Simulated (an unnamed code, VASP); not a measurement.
## LiZn35HO36 (Li-H pair in ZnO): VASP beside the unnamed code

Aim: how closely do two programs agree when they are given the same cell, functional and k mesh? The cell is taken from a series of runs on this material, whose earlier steps may have relaxed, scaled, displaced or heated it; both programs get it as it stands.

Main program and level: unnamed code; plane waves, with VASP 6.6.1 beside it; HSE06.

## (1) Starting point

The cell holds 73 atoms: 35 Zn, 36 O, 1 Li and 1 H. Its edges and angles: a = 9.839 Å, b = 9.839 Å, c = 10.587 Å, α = 90.0°, β = 90.0°, γ = 120.0°. It derives from ZnO (ZnO (P6_3mc)). Nearest the centre at fractional (0.556, 0.444, 0.559): H73 at 0.29 Å, Li72 at 1.46 Å, O54 at 1.62 Å, O53 at 2.31 Å, O49 at 2.31 Å, O65 at 2.31 Å, Zn15 at 2.91 Å, Zn19 at 2.91 Å.

## (2) VASP: single point, HSE06

A single point takes one fixed geometry, so differences don't come from the geometry; what else differs is listed under the comparison.

Lines of VASP's logs that name or quote its potential files are left out.

The run reads the wave functions of an earlier VASP run, which isn't shown here.

INCAR

```
SYSTEM = LiZn35HO36
PREC = Accurate
ENCUT = 650
EDIFF = 1E-06
NELM = 100
ISMEAR = -1
SIGMA = 0.01
LREAL = Auto
ALGO = Normal
LHFCALC = .TRUE.
AEXX = 0.25
GGA = PE
HFSCREEN = 0.208
LASPH = .TRUE.
NBANDS = 371
PRECFOCK = Fast
LORBIT = 11
LWAVE = .FALSE.
LCHARG = .FALSE.
ISIF = 2
```

POSCAR

```
LiZn35HO36
1.0
    9.8385599212      0.0000000000      0.0000000000
   -4.9192799606      8.5204428284      0.0000000000
    0.0000000000      0.0000000000     10.5865020882
Zn O Li H
35 36 1 1
Direct
    0.1107234114      0.2220243582      0.2515156853
    0.2199830164      0.1100161897      0.0010128282
    0.1108740012      0.2221621575      0.7494993629
    0.2270009636      0.1142351875      0.4981689821
    0.1113698676      0.5558501595      0.2523312157
    0.2199626161      0.4434099246      0.0010904468
    0.1111878870      0.5555320959      0.7485959444
    0.2270037136      0.4460841503      0.4981290106
    0.1113690981      0.8889004946      0.2523420715
    0.2223779026      0.7779301212      0.0004361338
    0.1112596227      0.8890712439      0.7485703684
    0.2223809718      0.7778815140      0.4992453874
    0.4411592274      0.2154245707      0.2490993198
    0.5569126958      0.1100107898      0.0010415529
    0.4378729766      0.2087568692      0.7575788963
    0.5541487617      0.1142945531      0.4981876597
    0.4411789190      0.5590740659      0.2492258844
    0.5557113611      0.4445661230      0.0065937015
    0.4378062671      0.5624793206      0.7576683810
    0.4444435916      0.8889138763      0.2523626010
    0.5568689907      0.7802936290      0.0010847361
    0.4447446657      0.8890282542      0.7486172597
    0.5541577411      0.7732433220      0.4981917556
    0.7782103346      0.2220499512      0.2515195703
    0.8890466410      0.1111946639      0.0005072506
    0.7781662368      0.2220972862      0.7494856369
    0.8890516350      0.1112037554      0.4997595248
    0.7847607212      0.5590786395      0.2491090834
    0.8903078200      0.4433702638      0.0010836704
    0.7915694375      0.5624170060      0.7576436806
    0.8859532992      0.4460896472      0.4981306053
    0.7781923675      0.8895272435      0.2515258240
    0.8902773280      0.7802644690      0.0010561340
    0.7782393697      0.8894260921      0.7495284685
    0.8859577873      0.7732039116      0.4981796627
    0.2200747201      0.1098461202      0.1888899472
    0.1111421042      0.2222173843      0.4402643709
    0.2231114102      0.1117666987      0.6899743543
    0.1109953577      0.2222322132      0.9389651296
    0.2200803189      0.4435769184      0.1889791434
    0.1109808621      0.5551068752      0.4409031612
    0.2230775623      0.4447762152      0.6899541111
    0.1114267476      0.5559717688      0.9383743116
    0.2224134459      0.7779000375      0.1898426238
    0.1109517428      0.8892128408      0.4408897606
    0.2224073781      0.7778703731      0.6895191938
    0.1113881195      0.8888882271      0.9383389909
    0.5566780598      0.1098541030      0.1888986969
    0.4436236162      0.2204155341      0.4359023350
    0.5555609288      0.1116533021      0.6899800722
    0.4446464689      0.2223968085      0.9440137877
    0.5556836616      0.4445142077      0.1966341199
    0.4437307365      0.5565307705      0.4360602713
    0.5557402557      0.4446035940      0.7120769686
    0.4446085062      0.5556560202      0.9440846423
    0.5566501358      0.7801518357      0.1889454962
    0.4451448055      0.8892941258      0.4409223488
    0.5556021724      0.7772094589      0.6899954807
    0.4443323521      0.8888776933      0.9383650489
    0.8890451193      0.1112055506      0.1894784452
    0.7780043540      0.2222398541      0.4402491369
    0.8890992970      0.1112080232      0.6897476997
    0.7781039456      0.2221978535      0.9389705332
    0.8903911161      0.4435899952      0.1889545239
    0.7797726735      0.5565899767      0.4359076662
    0.8885449290      0.4446859016      0.6899482557
    0.7778924689      0.5556100942      0.9440513899
    0.8904099439      0.7801970748      0.1889209356
    0.7780008435      0.8891147663      0.4402685686
    0.8885781346      0.7771705682      0.6899774524
    0.7780519833      0.8892395934      0.9389772474
    0.5557223600      0.4443765780      0.4213421197
    0.5556435440      0.4449222326      0.5869251478
```

KPOINTS

```
Automatic mesh
0
Gamma
1 1 1
0 0 0
```

PAW data sets: Zn, O, Li_sv and H (PBE family, release 64).

Run with:

```console
$ export OMP_NUM_THREADS=3
$ mpirun -np 1 vasp_gam
```

Numbers of over 12 decimals in the logs are rounded to 6 here.

The program printed:

```text
[banner, memory and clock lines left out]
running    1 mpi-ranks, on    1 nodes
[...]
Offloading initialized ...    1 GPUs detected
[...]
LDA part: xc-table for (Slater+PW92), standard interpolation
 found WAVECAR, reading the header
 POSCAR, INCAR and KPOINTS ok, starting setup
[...]
reading WAVECAR
 the WAVECAR file was read successfully
 initial charge from wavefunction
 entering main loop
       N       E                     dE             d eps       ncg     rms          rms(c)
DAV:   1    -0.411805094868E+03   -0.41181E+03   -0.25506E+01   940   0.453E+01    0.101E+01
DAV:   2    -0.411744796225E+03    0.60299E-01   -0.12199E+01   940   0.152E+01    0.339E+00
DAV:   3    -0.411784813033E+03   -0.40017E-01   -0.10274E+00  1068   0.446E+00    0.189E+00
DAV:   4    -0.411789055207E+03   -0.42422E-02   -0.16006E-01   828   0.106E+00    0.106E+00
[...]
DAV:  13    -0.411780399030E+03    0.19565E-05   -0.18930E-06   537   0.941E-03    0.105E-02
DAV:  14    -0.411780397980E+03    0.10496E-05   -0.24640E-06   553   0.644E-03    0.691E-03
DAV:  15    -0.411780397263E+03    0.71715E-06   -0.63819E-07   436   0.667E-03
   1 F= -.41178040E+03 E0= -.41178040E+03  d E =-.204557E-12
```

OUTCAR, selected parts (step 2):

```text
  FREE ENERGIE OF THE ION-ELECTRON SYSTEM (eV)
  ---------------------------------------------------
  free  energy   TOTEN  =      -411.7803972632 eV

  energy  without entropy=     -411.7803972632  energy(sigma->0) =     -411.78039726
```

The run ends at a pressure of -3.30 GPa, with forces up to 6.3 eV/Å.

[end of part 1 of 2]

[Lines on the potential files, build, host, timing and source positions are cut from VASP's logs without a mark.]

[Logs are printed without paths, hosts, clocks, repeated set-up lines and the standing remarks that a program may print on its own settings, such as how far it seeks lower states.]

[Hosts, paths, dates, database ids (printed as entryN), source tags and the programs' standing remarks are cut or masked in the printed files.]

[VASP runs that did not converge can be left out without a line of their own.]
